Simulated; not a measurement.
# Mn3AlN under changes of volume

One of the cells (10.713 Å³/atom); the others are scaled copies at fixed shape and fractional positions:

```xyz
5
Lattice="3.7696 0.0000 0.0000 0.0000 3.7696 0.0000 0.0000 0.0000 3.7696" Properties=species:S:1:pos:R:3 pbc="T T T"
Mn    0.0000    0.0000    1.8848
Mn    0.0000    1.8848    0.0000
Mn    1.8848    0.0000    0.0000
Al    1.8848    1.8848    1.8848
N     0.0000    0.0000    0.0000
```

The cell comes from a database or a generator and needn't be the stable form of this composition.

* Program: an electronic-structure code
* Functional: PBE
* Potentials or basis: built-in PAW
* Cutoff: 420 eV (not typed: the program's choice for these potentials)
* k mesh: 7 × 7 × 7
* Occupations: fermi-dirac, width 0.05 eV
* Spin: collinear spin, ferromagnetic start
* Starting moments: [4.0, 4.0, 4.0, 0.0, 0.0] μB

| volume (Å³/atom) | energy over the lowest point (meV/atom) | pressure (GPa) | moment (μB per cell) |
| --- | --- | --- | --- |
| 10.071 | 25.78 | 15.0 | 2.65 |
| 10.285 | 9.84 | 9.0 | 2.75 |
| 10.499 | 1.50 | 3.6 | 2.84 |
| 10.713 | 0.00 | -1.2 | 2.92 |
| 10.928 | 4.68 | -5.6 | 2.99 |
| 11.142 | 14.98 | -9.5 | 3.06 |
| 11.356 | ? | ? | ? |

Task: What does the run at 11.356 Å³/atom give?

Result: Energy over the lowest point 30.23 meV/atom; pressure -12.9 GPa; moment 3.16 μB per cell.

Worked out: A Birch-Murnaghan fit of order 3 (a polynomial in V^(-2/3)) to the other rows has its minimum at 10.66 Å³/atom with B0 = V·E''(V) = 237 GPa and B' = 4.1. It gives 30.30 meV/atom at 11.356 Å³/atom, against the run's 30.23, and -dE/dV = -13.2 GPa, against -12.9. A parabola through the other rows of the moment, of slope 0.245 μB per Å³/atom there, extrapolates to 3.11 μB, against the run's 3.16.

Energies are extrapolated to zero smearing.

Caveats: only a ferromagnetic start was run, and an antiferromagnetic order may lie lower in energy.

Time and hardware: 7 timed runs behind this (PBE single point; inputs of 5 atoms) took 5.3 to 6.2 s of wall time each (median 5.9 s), on 2 threads of Intel Xeon Platinum 8259CL (Skylake/Cascade Lake). Launch command: `dft run input.yaml --threads 2 --pin off --max-ram 5120MiB --backend cpu --events-out ev --progress --plain --runs-dir out`. The hosts were shared, and the program was a development build.
